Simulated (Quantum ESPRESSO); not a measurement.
# ScS (Fm-3m) in Quantum ESPRESSO: settings compared

Aim: see how the results for ScS move with the level of theory and the settings. Levels: PBEsol, PBEsol+U. Tasks: energy-loss spectrum, phonon dispersion, Wannier functions, Hubbard U by linear response.

Everything below comes from runs of Quantum ESPRESSO 7.5. Logs are shortened: lines on timing, memory, paths and dates and some standing lists are left out, and cuts for length are marked.

## 1. The structure

The structure is cubic, space group Fm-3m (No. 225). The conventional cell has a = 5.166 Å, b = 5.166 Å, c = 5.166 Å, α = 90.00°, β = 90.00°, γ = 90.00°. Sc (site symmetry m-3m) has 6 S at 2.58 Å as nearest neighbours. S (site symmetry m-3m) is surrounded by 6 Sc at 2.58 Å.

## 2. Energy-loss spectrum, PBEsol

pw.in reads:

```
&CONTROL
  calculation = 'scf'
  prefix = 'pwscf'
  outdir = './tmp'
  pseudo_dir = './pseudo'
  tprnfor = .true.
  tstress = .true.
  disk_io = 'low'
/
&SYSTEM
  ibrav = 0
  nat = 2
  ntyp = 2
  ecutwfc = 78
  nbnd = 15
  occupations = 'smearing'
  smearing = 'mp'
  degauss = 0.00999582
/
&ELECTRONS
  conv_thr = 4d-10
  electron_maxstep = 120
  mixing_beta = 0.5
/
ATOMIC_SPECIES
Sc    44.9559 Sc.upf
S     32.0600 S.upf
CELL_PARAMETERS angstrom
   0.0000000000    2.5830000000    2.5830000000
   2.5830000000    0.0000000000    2.5830000000
   2.5830000000    2.5830000000    0.0000000000
ATOMIC_POSITIONS crystal
Sc     0.5000000000    0.5000000000    0.5000000000
S      0.0000000000    0.0000000000    0.0000000000
K_POINTS automatic
5 5 5 0 0 0
```

scf2.in reads:

```
&CONTROL
  calculation = 'scf'
  prefix = 'pwscf'
  outdir = './tmp'
  pseudo_dir = './pseudo'
  tprnfor = .true.
  tstress = .true.
  disk_io = 'low'
/
&SYSTEM
  ibrav = 0
  nat = 2
  ntyp = 2
  ecutwfc = 78
  nbnd = 15
  occupations = 'smearing'
  smearing = 'mp'
  degauss = 0.00999582
/
&ELECTRONS
  conv_thr = 1d-11
  electron_maxstep = 120
  mixing_beta = 0.5
  startingpot = 'file'
  startingwfc = 'file'
/
ATOMIC_SPECIES
Sc    44.9559 Sc.upf
S     32.0600 S.upf
CELL_PARAMETERS angstrom
   0.0000000000    2.5830000000    2.5830000000
   2.5830000000    0.0000000000    2.5830000000
   2.5830000000    2.5830000000    0.0000000000
ATOMIC_POSITIONS crystal
Sc     0.5000000000    0.5000000000    0.5000000000
S      0.0000000000    0.0000000000    0.0000000000
K_POINTS automatic
5 5 5 0 0 0
```

eels.in reads:

```
&LR_INPUT
  prefix = 'pwscf'
  outdir = './tmp'
  restart_step = 5000
  restart = .false.
/
&LR_CONTROL
  calculator = 'lanczos'
  approximation = 'TDDFT'
  q1 = 0.5813792612
  q2 = 0
  q3 = 0
  itermax = 400
/
```

spectrum.in reads:

```
&LR_INPUT
  prefix = 'pwscf'
  outdir = './tmp'
  eels = .true.
  itermax0 = 400
  itermax = 20000
  extrapolation = 'osc'
  epsil = 0.05
  units = 1
  start = 0
  end = 40
  increment = 0.2
/
```

Potentials or basis: PseudoDojo 0.4.1 SR PBEsol standard.

Command:

```sh
OMP_NUM_THREADS=1 pw.x -in pw.in > pw.out
OMP_NUM_THREADS=1 pw.x -in scf2.in > scf2.out
OMP_NUM_THREADS=1 turbo_eels.x -in eels.in > eels.out
OMP_NUM_THREADS=1 turbo_spectrum.x -in spectrum.in > spectrum.out
```

pw.out:

```text
This program is part of the open-source Quantum ESPRESSO suite
     for quantum simulation of materials; please cite
[... 9 lines left out ...]
     --------------------
     sticks:   dense  smooth     PW     G-vecs:    dense   smooth      PW
     Sum        1027    1027    301                21595    21595    3479

     Using Slab Decomposition

     bravais-lattice index     =            0
     lattice parameter (alat)  =       6.9030  a.u.
     unit-cell volume          =     232.5947 (a.u.)^3
     number of atoms/cell      =            2
     number of atomic types    =            2
     number of electrons       =        17.00
     number of Kohn-Sham states=           15
     kinetic-energy cutoff     =      78.0000  Ry
     charge density cutoff     =     312.0000  Ry
     scf convergence threshold =      4.0E-10
     mixing beta               =       0.5000
     number of iterations used =            8  plain     mixing
     Exchange-correlation= PBESOL
                           (   1   4  10   8   0   0   0)

     celldm(1)=   6.903006  celldm(2)=   0.000000  celldm(3)=   0.000000
     celldm(4)=   0.000000  celldm(5)=   0.000000  celldm(6)=   0.000000

     crystal axes: (cart. coord. in units of alat)
               a(1) = (   0.000000   0.707107   0.707107 )
               a(2) = (   0.707107   0.000000   0.707107 )
               a(3) = (   0.707107   0.707107   0.000000 )

     reciprocal axes: (cart. coord. in units 2 pi/alat)
               b(1) = ( -0.707107  0.707107  0.707107 )
               b(2) = (  0.707107 -0.707107  0.707107 )
               b(3) = (  0.707107  0.707107 -0.707107 )

     PseudoPot. # 1 for Sc read from file:
     Sc.upf
     Pseudo is Norm-conserving + core correction, Zval = 11.0
     Generated using ONCVPSP code by D. R. Hamann
     Using radial grid of 1642 points,  6 beta functions with:
                l(1) =   0
                l(2) =   0
                l(3) =   1
                l(4) =   1
                l(5) =   2
                l(6) =   2

     PseudoPot. # 2 for S  read from file:
     S.upf
     Pseudo is Norm-conserving + core correction, Zval =  6.0
     Generated using ONCVPSP code by D. R. Hamann
     Using radial grid of 1146 points,  6 beta functions with:
                l(1) =   0
                l(2) =   0
                l(3) =   1
                l(4) =   1
                l(5) =   2
                l(6) =   2

     atomic species   valence    mass     pseudopotential
     Sc               11.00    44.95590     Sc( 1.00)
     S                 6.00    32.06000     S ( 1.00)

     48 Sym. Ops., with inversion, found

   Cartesian axes

     site n.     atom                  positions (alat units)
         1        Sc     tau(   1) = (   0.7071068   0.7071068   0.7071068  )
         2        S      tau(   2) = (   0.0000000   0.0000000   0.0000000  )

     number of k points=    10  Methfessel-Paxton smearing, width (Ry)=  0.0100
                       cart. coord. in units 2pi/alat
        k(    1) = (   0.0000000   0.0000000   0.0000000), wk =   0.0160000
        k(    2) = (   0.1414214   0.1414214  -0.1414214), wk =   0.1280000
        k(    3) = (   0.2828427   0.2828427  -0.2828427), wk =   0.1280000
        k(    4) = (   0.2828427  -0.0000000   0.0000000), wk =   0.0960000
        k(    5) = (   0.4242641   0.1414214  -0.1414214), wk =   0.3840000
        k(    6) = (  -0.1414214  -0.4242641   0.4242641), wk =   0.3840000
        k(    7) = (   0.0000000  -0.2828427   0.2828427), wk =   0.1920000
        k(    8) = (   0.5656854  -0.0000000   0.0000000), wk =   0.0960000
        k(    9) = (   0.0000000  -0.5656854   0.5656854), wk =   0.1920000
        k(   10) = (  -0.1414214  -0.4242641   0.7071068), wk =   0.3840000

     Dense  grid:    21595 G-vectors     FFT dimensions: (  40,  40,  40)

     Initial potential from superposition of free atoms

     starting charge      16.9975, renormalised to      17.0000
     Starting wfcs are   14 randomized atomic wfcs +    1 random wfcs

     Self-consistent Calculation

     iteration #  1     ecut=    78.00 Ry     beta= 0.50
     Davidson diagonalization with overlap
     ethr =  1.00E-02,  avg # of iterations =  4.3

     Threshold (ethr) on eigenvalues was too large:
     Diagonalizing with lowered threshold

     Davidson diagonalization with overlap
     ethr =  2.09E-04,  avg # of iterations =  3.2

     total energy              =    -118.96928767 Ry
     estimated scf accuracy    <       0.04103047 Ry

     iteration #  2     ecut=    78.00 Ry     beta= 0.50
     Davidson diagonalization with overlap
     ethr =  2.41E-04,  avg # of iterations =  2.5

     total energy              =    -118.97999172 Ry
     estimated scf accuracy    <       0.00782242 Ry

     iteration #  3     ecut=    78.00 Ry     beta= 0.50
     Davidson diagonalization with overlap
     ethr =  4.60E-05,  avg # of iterations =  2.0

     total energy              =    -118.98147007 Ry
     estimated scf accuracy    <       0.00053234 Ry

     iteration #  4     ecut=    78.00 Ry     beta= 0.50
     Davidson diagonalization with overlap
     ethr =  3.13E-06,  avg # of iterations =  4.4

     total energy              =    -118.98149584 Ry
     estimated scf accuracy    <       0.00000924 Ry

     iteration #  5     ecut=    78.00 Ry     beta= 0.50
     Davidson diagonalization with overlap
     ethr =  5.44E-08,  avg # of iterations =  3.0

     total energy              =    -118.98149922 Ry
     estimated scf accuracy    <       0.00000034 Ry

     iteration #  6     ecut=    78.00 Ry     beta= 0.50
     Davidson diagonalization with overlap
     ethr =  2.00E-09,  avg # of iterations =  2.8

     total energy              =    -118.98149931 Ry
     estimated scf accuracy    <       0.00000004 Ry

     iteration #  7     ecut=    78.00 Ry     beta= 0.50
     Davidson diagonalization with overlap
     ethr =  2.48E-10,  avg # of iterations =  3.2

     total energy              =    -118.98149932 Ry
     estimated scf accuracy    <       0.00000006 Ry

     iteration #  8     ecut=    78.00 Ry     beta= 0.50
     Davidson diagonalization with overlap
     ethr =  2.48E-10,  avg # of iterations =  2.4

     End of self-consistent calculation

          k = 0.0000 0.0000 0.0000 (  2733 PWs)   bands (ev):

   -37.7111 -16.4113 -16.4113 -16.4113  -3.1934   9.4236   9.4236   9.4236
    12.0273  12.0273  12.0273  12.5409  12.5409  14.9466  20.9241

          k = 0.1414 0.1414-0.1414 (  2707 PWs)   bands (ev):

   -37.7048 -16.4831 -16.4177 -16.4177  -2.7619   7.3965   8.4262   8.4262
    12.5241  12.6317  12.6317  14.0958  14.0958  16.5647  20.2285

          k = 0.2828 0.2828-0.2828 (  2731 PWs)   bands (ev):

   -37.6947 -16.5961 -16.4279 -16.4279  -1.9134   5.1646   7.4903   7.4903
    13.5873  13.8575  13.8575  15.6915  16.4378  16.4378  19.0721

          k = 0.2828-0.0000 0.0000 (  2710 PWs)   bands (ev):

   -37.7028 -16.4760 -16.4333 -16.4333  -2.6801   6.9561   8.6700   8.6700
    11.2295  12.8252  13.6110  13.6110  14.0786  17.9609  20.8448

          k = 0.4243 0.1414-0.1414 (  2716 PWs)   bands (ev):

   -37.6941 -16.5545 -16.4523 -16.4465  -2.0979   5.8406   7.4562   7.9308
    11.7803  13.8770  14.3599  14.6694  15.5457  18.1786  18.3495

          k =-0.1414-0.4243 0.4243 (  2703 PWs)   bands (ev):

   -37.6907 -16.5827 -16.4757 -16.4390  -1.7816   5.3544   6.9615   7.4401
    13.4172  14.0028  14.0293  15.2404  16.3043  16.7602  19.1563

          k = 0.0000-0.2828 0.2828 (  2696 PWs)   bands (ev):

   -37.6974 -16.5345 -16.4594 -16.4212  -2.2455   6.1445   7.6758   7.6836
    12.9760  13.2800  13.5724  14.2183  16.3977  17.0038  19.5723

          k = 0.5657-0.0000 0.0000 (  2714 PWs)   bands (ev):

   -37.6896 -16.5602 -16.4690 -16.4690  -2.0849   5.9180   8.2008   8.2008
    10.2467  13.3300  14.6953  14.6953  15.3325  16.0015  20.9567

          k = 0.0000-0.5657 0.5657 (  2714 PWs)   bands (ev):

   -37.6875 -16.5540 -16.5074 -16.4644  -1.9026   6.1523   6.8609   7.8260
    11.3806  14.3608  14.4838  14.6110  14.9121  16.8994  20.4947

          k =-0.1414-0.4243 0.7071 (  2695 PWs)   bands (ev):

   -37.6888 -16.5495 -16.5015 -16.4643  -1.8581   5.9880   6.9629   7.2962
    12.5070  13.8672  14.2180  14.6496  15.3949  18.3895  19.1810

     the Fermi energy is    12.4886 ev

!    total energy              =    -118.98149933 Ry
     estimated scf accuracy    <          1.8E-10 Ry
     smearing contrib. (-TS)   =      -0.00053717 Ry
     internal energy E=F+TS    =    -118.98096216 Ry

     The total energy is F=E-TS. E is the sum of the following terms:
     one-electron contribution =     -29.46998448 Ry
     hartree contribution      =      21.52571685 Ry
     xc contribution           =     -22.56718830 Ry
     ewald contribution        =     -88.46950622 Ry

     convergence has been achieved in   8 iterations

     Forces acting on atoms (cartesian axes, Ry/au):

     atom    1 type  1   force =     0.00000000   -0.00000000   -0.00000000
     atom    2 type  2   force =     0.00000000    0.00000000   -0.00000000

     Total force =     0.000000     Total SCF correction =     0.000000

     Computing stress (Cartesian axis) and pressure

          total   stress  (Ry/bohr**3)                   (kbar)     P=      -11.29
  -0.00007671  -0.00000000  -0.00000000          -11.29       -0.00       -0.00
  -0.00000000  -0.00007671  -0.00000000           -0.00      -11.29       -0.00
  -0.00000000  -0.00000000  -0.00007671           -0.00       -0.00      -11.29

=------------------------------------------------------------------------------=
   JOB DONE.
=------------------------------------------------------------------------------=
```

Run time: 5 min. Hardware: 1 thread of Arm Neoverse V1, shared host; peak memory 0.25 GiB.

What came out:

| Item | Value |
| --- | --- |
| Free energy | -1618.8258 eV |
| Pressure | -1.1 GPa |
| Band gap on the k mesh | none (metal or under the smearing width) |
| Peak of the energy-loss function | 23.4 eV |

Energy-loss function at q = [1.0, 0.0, 0.0] (Å⁻¹, cartesian):
```json
{"energy (eV)": "0.0", "loss": "0.000"}
{"energy (eV)": "1.8", "loss": "0.010"}
{"energy (eV)": "3.4", "loss": "0.035"}
{"energy (eV)": "5.2", "loss": "0.104"}
{"energy (eV)": "7.0", "loss": "0.154"}
{"energy (eV)": "8.6", "loss": "0.211"}
{"energy (eV)": "10.4", "loss": "0.306"}
{"energy (eV)": "12.2", "loss": "0.417"}
{"energy (eV)": "13.8", "loss": "0.494"}
{"energy (eV)": "15.6", "loss": "0.578"}
{"energy (eV)": "17.4", "loss": "0.725"}
{"energy (eV)": "19.0", "loss": "0.897"}
{"energy (eV)": "20.8", "loss": "1.016"}
{"energy (eV)": "22.4", "loss": "1.067"}
{"energy (eV)": "24.2", "loss": "1.056"}
{"energy (eV)": "26.0", "loss": "0.809"}
{"energy (eV)": "27.6", "loss": "0.543"}
{"energy (eV)": "29.4", "loss": "0.378"}
{"energy (eV)": "31.2", "loss": "0.334"}
{"energy (eV)": "32.8", "loss": "0.371"}
{"energy (eV)": "34.6", "loss": "0.468"}
{"energy (eV)": "36.4", "loss": "0.518"}
{"energy (eV)": "38.0", "loss": "0.522"}
{"energy (eV)": "39.8", "loss": "0.585"}
```

Caveat: the k mesh is coarse (spacing up to 0.42 Å⁻¹), so the values aren't converged; the Lanczos chain is short for so many electrons, so humps in the spectrum may be artefacts.

(Part 1 of 4 ends here.)
